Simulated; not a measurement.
Two runs on EuSe

The geometry is COD entry 9008634, unchecked; take it as a test cell.

First run: DFT, r2SCAN, PAW with the program's default frozen-core files, scalar-relativistic.

Command: `dft run input.yaml --threads 1 --pin off --max-ram 3072MiB --backend cpu --events-out ev --progress --plain --runs-dir out` The run took 32 s on 1 thread of AMD EPYC 9R45 96-Core Processor (Zen 5), on a shared host.

```yaml
crystal:
  lattice:
    - [0.0, 3.0955, 3.0955]
    - [3.0955, 0.0, 3.0955]
    - [3.0955, 3.0955, 0.0]
  atoms:
    - { symbol: Eu, position: [0.0, 0.0, 0.0], spin: 7.0 }
    - { symbol: Se, position: [0.5, 0.5, 0.5] }
magnetization:
  spin_polarized: true
kpoints:
  mp_grid: { grid: [9, 9, 9] }
scf:
  occupations: { method: fermi_dirac, width: 0.05 }
hamiltonian:
  xc: r2scan
  pseudopotentials: { kind: paw }
output:
  forces: true
  stress: true
  efg: { contact_densities: true }
relax:
  f_tol: 0.005
  max_steps: 80
  cell: {}
```

Result: converged; relaxed volume 28.698 Å³/atom; moment 7.00 μB; 49 SCF iterations in all.

Where the f shell is localised, expect the real compound to differ from this run without U.

No spin–orbit coupling, which matters for the heavy atoms here.

A second run of a changed input logged this at its end:

```
  P = ⅓ Tr σ = 98.4344 GPa (984.344 kbar)
--- PAW observables at the nuclei: V_zz in 10²¹ V/m², potentials from the cell's mean, atoms counted from 1 ---
  atom   1  Eu V_zz =    +0.000000   η = 0.0000   by run symmetry: forbidden
            electrostatic potential = -11333.905436 V   contact ρ = none   contact ρ_s (e/Å³): all electrons none: solve_failed, valence +0.000000
  atom   2  Se V_zz =    +0.000000   η = 0.0000   by run symmetry: forbidden
            electrostatic potential = -4597.908053 V   contact ρ = none   contact ρ_s (e/Å³): all electrons none: solve_failed, valence +0.000000
End of that report.
this run last wrote the structure of step 81 to <dir>
Error: variable-cell relaxation did not converge after 81 `relax_step` rows, as none of its last 25 fresh-basis SCF(s) at a relaxed cell met both thresholds with a finite energy. The last misses `relax.cell.stress_tol`: largest allowed force component 2.23e-28 eV/Å (`relax.f_tol` 5.00e-3 eV/Å), stress off the target on the free part of the cell 9.84e1 GPa (`relax.cell.stress_tol` 5.00e-2 GPa), F+E_penalty+E_count -13579.22812045 eV. The closest is row 29, whose structure comes with this error. Larger ratio of force or stress to its threshold at each such SCF whose figures are numbers: 1944.625, 1158.193, 1342.540, 1127.190, 1088.525, 1499.949, 1697.974, 2620.822, 621.631, 952.498, 1723.793, 2056.864, 1093.949, 658.410, 1459.048, 1102.238, 1884.249, 2617.962, 794.676, 1781.258, 2555.449, 664.454, 1473.232, 1065.094, 1968.688. The dense FFT grid had 15×15×15 points at the cell where the steps before the first such SCF started and at every such SCF. After the last such SCF `relax.max_steps` ran out. If the threshold ratios fall while the rows' cell is stable, continue in a new run from this error's structure with a larger `relax.max_steps`. Ratios that fall only as the cell collapses won't converge, and for ratios that don't fall see `relax.cell`. Where this run's directory can be resumed (`checkpoint.write`), a resume goes on for up to `relax.max_steps` more
  cell:  # Å, volume = 54.9416 Å³
    - [-3.256261428408276e-34, 3.0173362353579973, 3.0173362353579973]
    - [3.0173362353579973, -1.794641680315187e-30, 3.0173362353579973]
    - [3.0173362353579973, 3.0173362353579973, -1.3788045870130113e-30]
  atoms:
    - { symbol: Eu, position: [-2.1629520743764026e-46, 1.5763915317426981e-46, 3.2290071528431542e-46] }
    - { symbol: Se, position: [0.5, 0.5, 0.5] }
```

Task: What was wrong with the input?

Result: A cutoff far too low, by this change (others could give a like log):
```diff
@@ -13,4 +13,5 @@
 scf:
   occupations: { method: fermi_dirac, width: 0.05 }
+  max_iter: 75
 hamiltonian:
   xc: r2scan
@@ -24,3 +25,5 @@
   max_steps: 80
   cell: {}
+basis:
+  ecutwfc: "80 eV"
```
